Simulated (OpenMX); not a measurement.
# YN (F-43m) in OpenMX: a series of runs, part 2 of 2

OpenMX 3.8.5.

### Step 5. Single point, PBE+D4

Input file run.py:

```python
from ase.io import read
from ase.calculators.openmx import OpenMX
from ase.calculators.mixing import SumCalculator
from dftd4.ase import DFTD4

atoms = read('YN.cif')

def calculator():
    omx = OpenMX(
        label='YN',
        command='openmx',
        nohup=True,
        xc='GGA-PBE',
        kpts=(7, 7, 7),
        system_currentdirectory='./',
        data_path='./DFT_DATA13',
        level_of_fileout=0,
        definition_of_atomic_species=[['Y', 'Y8.0-s3p2d2', 'Y_PBE13'], ['N', 'N6.0-s2p2d1', 'N_PBE13']],
        atoms_speciesandcoordinates_unit='Ang',
        atoms_speciesandcoordinates=[['1', 'Y', '0', '0', '0', 5.5, 5.5], ['2', 'N', '0', '0', '0', 2.5, 2.5]],
        scf_spinpolarization='off',
        scf_electronictemperature=580.226,
        scf_energycutoff=400.0,
        scf_maxiter=100,
        scf_eigenvaluesolver='band',
        scf_mixing_type='rmm-diisk',
        scf_init_mixing_weight=0.05,
        scf_min_mixing_weight=0.001,
        scf_max_mixing_weight=0.3,
        scf_mixing_history=25,
        scf_mixing_startpulay=8,
        scf_criterion=1e-08,
    )
    return SumCalculator([omx, DFTD4(method='pbe')])

atoms.calc = calculator()
print('stress_eV_A3', atoms.get_stress().round(8).tolist())
print('forces_eV_A', atoms.get_forces().round(6).tolist())
print('energy_eV', round(atoms.get_potential_energy(), 6))
print('dispersion_eV', round(atoms.calc.mixer.calcs[1].get_potential_energy(atoms), 6))
```

Input file YN.cif:

```cif
data_YN
_cell_length_a 3.74482761
_cell_length_b 3.74482761
_cell_length_c 3.74482761
_cell_angle_alpha 60.00000000
_cell_angle_beta 60.00000000
_cell_angle_gamma 60.00000000
_space_group_name_H-M_alt 'P1'
_space_group_name_Hall 'P 1'
_space_group_IT_number 1
loop_
_space_group_symop_operation_xyz
'x,y,z'
loop_
_atom_site_label
_atom_site_type_symbol
_atom_site_symmetry_multiplicity
_atom_site_Wyckoff_symbol
_atom_site_fract_x
_atom_site_fract_y
_atom_site_fract_z
_atom_site_occupancy
Y1 Y 1 a 0.0000000000 0.0000000000 0.0000000000 1
N1 N 1 a 0.2500000000 0.2500000000 0.2500000000 1
```

Potentials or basis: OpenMX 2013 PBE set, Y8.0-s3p2d2, N6.0-s2p2d1, grid cutoff 400 Ry.

Started as:

```
$ python run.py > run.log
```

What it wrote:

```text
Required cutoff energy (Ryd) for 3D-grids = 400.0000
      Used cutoff energy (Ryd) for 3D-grids = 383.1199, 383.1199, 383.1199
  Num. of grids of a-, b-, and c-axes = 36, 36, 36

  Num.Grid1.    36
  Num.Grid2.    36
  Num.Grid3.    36

  Cell_Volume =    250.597653337026 (Bohr^3)
  GridVol     =      0.005371177412 (Bohr^3)
  Cell vectors (bohr) of the grid cell (gtv)
    gtv_a =  0.196574946038,  0.000000000000,  0.000000000000
    gtv_b =  0.098287473019,  0.170238897016,  0.000000000000
    gtv_c =  0.098287473019,  0.056746299005,  0.160502771336
    |gtv_a| =  0.196574946038
    |gtv_b| =  0.196574946038
    |gtv_c| =  0.196574946038

***********************************************************

***********************************************************
                  SCF history at MD= 1
***********************************************************

   SCF=   1  NormRD=  1.000000000000  Uele= -13.668126092118
   SCF=   2  NormRD=  2.245707950097  Uele= -13.549594644306
   SCF=   3  NormRD=  2.182385843714  Uele= -13.534695699146
   SCF=   4  NormRD=  1.080231695112  Uele= -13.286947275581
   SCF=   5  NormRD=  0.521641078783  Uele= -13.124247611362
   SCF=   6  NormRD=  0.405555373463  Uele= -13.039132601666
   SCF=   7  NormRD=  0.282818615557  Uele= -12.998705037453
   SCF=   8  NormRD=  0.195490405429  Uele= -12.971837609107
   SCF=   9  NormRD=  0.007897862656  Uele= -12.910586336660
   SCF=  10  NormRD=  0.008719418256  Uele= -12.909965962534
   SCF=  11  NormRD=  0.001633096217  Uele= -12.908404662617
   SCF=  12  NormRD=  0.000420300014  Uele= -12.908949853791
   SCF=  13  NormRD=  0.000008777326  Uele= -12.909122597607
   SCF=  14  NormRD=  0.000001171164  Uele= -12.909119258245
   SCF=  15  NormRD=  0.000000571824  Uele= -12.909119071505
   SCF=  16  NormRD=  0.000000198003  Uele= -12.909118898663
   SCF=  17  NormRD=  0.000000040672  Uele= -12.909118827581
   SCF=  18  NormRD=  0.000000005512  Uele= -12.909118811550
   SCF=  19  NormRD=  0.000000000198  Uele= -12.909118808908

[... 130 lines left out ...]
            multiple
  s           0    1.000108354  1.000108354   2.000216708   0.000000000
   sum over m      1.000108354  1.000108354   2.000216708   0.000000000
  s           1    0.139924082  0.139924082   0.279848164   0.000000000
   sum over m      0.139924082  0.139924082   0.279848164   0.000000000
  s           2    0.001222966  0.001222966   0.002445931   0.000000000
   sum over m      0.001222966  0.001222966   0.002445931   0.000000000
   sum over m+mul  1.141255401  1.141255401   2.282510803   0.000000000
  px          0    0.998168116  0.998168116   1.996336231   0.000000000
  py          0    0.998219738  0.998219738   1.996439476   0.000000000
  pz          0    0.998232698  0.998232698   1.996465396   0.000000000
   sum over m      2.994620552  2.994620552   5.989241104   0.000000000
  px          1    0.032757303  0.032757303   0.065514606   0.000000000
  py          1    0.032754609  0.032754609   0.065509218   0.000000000
  pz          1    0.032753540  0.032753540   0.065507080   0.000000000
   sum over m      0.098265452  0.098265452   0.196530905   0.000000000
   sum over m+mul  3.092886004  3.092886004   6.185772008   0.000000000
  d3z^2-r^2   0    0.158435739  0.158435739   0.316871478   0.000000000
  dx^2-y^2    0    0.142967874  0.142967874   0.285935747   0.000000000
  dxy         0    0.143196158  0.143196158   0.286392316   0.000000000
  dxz         0    0.127833120  0.127833120   0.255666239   0.000000000
  dyz         0    0.127962948  0.127962948   0.255925896   0.000000000
   sum over m      0.700395838  0.700395838   1.400791676   0.000000000
  d3z^2-r^2   1   -0.000485005 -0.000485005  -0.000970011   0.000000000
  dx^2-y^2    1   -0.002253284 -0.002253284  -0.004506567   0.000000000
  dxy         1   -0.002255838 -0.002255838  -0.004511676   0.000000000
  dxz         1   -0.003993213 -0.003993213  -0.007986426   0.000000000
  dyz         1   -0.003969015 -0.003969015  -0.007938029   0.000000000
   sum over m     -0.012956355 -0.012956355  -0.025912710   0.000000000
   sum over m+mul  0.687439483  0.687439483   1.374878966   0.000000000

    2    N          Up spin      Down spin     Sum           Diff
            multiple
  s           0    0.909681098  0.909681098   1.819362196   0.000000000
   sum over m      0.909681098  0.909681098   1.819362196   0.000000000
  s           1    0.003523487  0.003523487   0.007046975   0.000000000
   sum over m      0.003523487  0.003523487   0.007046975   0.000000000
   sum over m+mul  0.913204585  0.913204585   1.826409170   0.000000000
  px          0    0.711201773  0.711201773   1.422403546   0.000000000
  py          0    0.711051135  0.711051135   1.422102270   0.000000000
  pz          0    0.711013686  0.711013686   1.422027372   0.000000000
   sum over m      2.133266594  2.133266594   4.266533188   0.000000000
  px          1    0.008174235  0.008174235   0.016348469   0.000000000
  py          1    0.008159177  0.008159177   0.016318354   0.000000000
  pz          1    0.008155376  0.008155376   0.016310752   0.000000000
   sum over m      0.024488787  0.024488787   0.048977575   0.000000000
   sum over m+mul  2.157755382  2.157755382   4.315510763   0.000000000
  d3z^2-r^2   0    0.002024833  0.002024833   0.004049665   0.000000000
  dx^2-y^2    0    0.001580835  0.001580835   0.003161670   0.000000000
  dxy         0    0.001582441  0.001582441   0.003164882   0.000000000
  dxz         0    0.001136237  0.001136237   0.002272475   0.000000000
  dyz         0    0.001134799  0.001134799   0.002269597   0.000000000
   sum over m      0.007459145  0.007459145   0.014918289   0.000000000
   sum over m+mul  0.007459145  0.007459145   0.014918289   0.000000000

***********************************************************
       xyz-coordinates (Ang) and forces (Hartree/Bohr)
***********************************************************

<coordinates.forces
  2
    1     Y     0.00000   0.00000   0.00000  -0.000319590465 -0.000246184424 -0.000340718472
    2     N     1.87241   1.08104   0.76441   0.000319575122  0.000246175399  0.000340711745
coordinates.forces>

***********************************************************
       Fractional coordinates of the final structure
***********************************************************

     1      Y     0.00000000000000   0.00000000000000   0.00000000000000
     2      N     0.25000000000000   0.25000000000000   0.25000000000000
```

YN.dat:

```text
System.CurrentDirectory        ./
System.Name        YN
DATA.PATH        ./DFT_DATA13
level.of.fileout        0
Species.Number        2
<Definition.of.Atomic.Species
    Y  Y8.0-s3p2d2  Y_PBE13
    N  N6.0-s2p2d1  N_PBE13
Definition.of.Atomic.Species>

Atoms.Number        2
Atoms.SpeciesAndCoordinates.Unit        Ang
<Atoms.SpeciesAndCoordinates
    1  Y  0.0  0.0  0.0  5.5  5.5
    2  N  1.8724138050000003  1.0810386143511215  0.7644097349321869  2.5  2.5
Atoms.SpeciesAndCoordinates>

Atoms.UnitVectors.Unit        Ang
<Atoms.UnitVectors
    3.74482761  0.0  0.0
    1.8724138050000005  3.2431158430533644  0.0
    1.8724138050000005  1.0810386143511217  3.0576389397287476
Atoms.UnitVectors>

scf.Kgrid        7 7 7
scf.maxIter        100
scf.Mixing.History        25
scf.Mixing.StartPulay        8
scf.ElectronicTemperature        580.226
scf.energycutoff        400
scf.Init.Mixing.Weight        0.05
scf.Min.Mixing.Weight        0.001
scf.Max.Mixing.Weight        0.3
scf.criterion        1e-08
scf.XcType        GGA-PBE
scf.EigenvalueSolver        band
scf.Mixing.Type        rmm-diisk
scf.stress.tensor        On
```

run.log:

```text
stress_eV_A3 [0.01844328, 0.01693781, 0.01691586, -0.00078055, 0.00017609, 0.00026599]
forces_eV_A [[-0.016433, -0.012659, -0.01752], [0.016433, 0.012658, 0.01752]]
energy_eV -1351.685978
dispersion_eV -0.483661
```

Results:

- Free energy: -1351.6860 eV
- Pressure: -2.8 GPa
- Band gap on the k mesh: 2.27 eV, indirect (least direct gap 2.28 eV)
- Mulliken charges: Y +1.16; N -1.16 e
- Dispersion energy per atom: -0.242 eV

Caveat: Mulliken charges move with the basis; an odd mesh through Γ misses points on the zone boundary, where band edges often lie; the basis of atomic orbitals isn't converged, which shifts pressures, moduli and gaps.

### Step 6. The runs side by side

```csv
level,gap on the mesh (eV),pressure (GPa)
PBE,2.27,-0.3
PBE+D3,2.27,-2.2
PBE+D3(BJ),2.27,-2.6
PBE+D4,2.27,-2.8
```

Alike in all rows: task single point; potentials or basis OpenMX 2013 PBE set, Y8.0-s3p2d2, N6.0-s2p2d1, grid cutoff 400 Ry; no spin polarisation; cell as given; k mesh 7 × 7 × 7; smearing fermi-dirac 0.05 eV.

Caveats: an odd mesh through Γ misses points on the zone boundary, where band edges often lie; the basis of atomic orbitals isn't converged, which shifts pressures, moduli and gaps.

Total energies depend on the potentials used, so only differences within one code and one set of settings carry meaning.
